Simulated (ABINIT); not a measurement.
Runs of ABINIT 10.8.3 (patched build) on K2S. Symmetry: Fm-3m, No. 225, cubic system. Conventional cell: a = 7.414 Å, b = 7.414 Å, c = 7.414 Å, α = 90.00°, β = 90.00°, γ = 90.00°. Around K (site symmetry -43m) lie 4 S at 3.21 Å. S (site symmetry m-3m) is surrounded by 8 K at 3.21 Å. The cell is a database's computed one.

```csv
level,most SCF steps,gap on the mesh (eV),pressure (GPa)
PBE0,60,4.00,0.0
PBE,-,2.37,(a)
HSE06,60,3.26,0.0
PBEsol,-,(b),-0.6
```

Alike in all rows: task single point; potentials or basis SPMS NC PBE v1.0; no spin polarisation; cell as given; k mesh 4 × 4 × 4; cutoff (eV) 490; smearing fixed.

Q: Fill in the values left out.

A: (a) 0.3; (b) 2.27.

Caveats: the potentials were made for another functional, which shifts forces and pressure (some runs); Libxc's HSE differs a little from that of other programs (some runs).

A k mesh can miss the band edges.

Wall time of the runs with 3 atoms in the input: PBE single point, 2.3 s; PBEsol single point, 2.4 s; PBE0 single point, 9.2 min; HSE06 single point, 9.4 min. They ran on 8 MPI ranks of Arm Neoverse V2. Each time covers all that its run computed. The hosts were shared, so the times are rough.
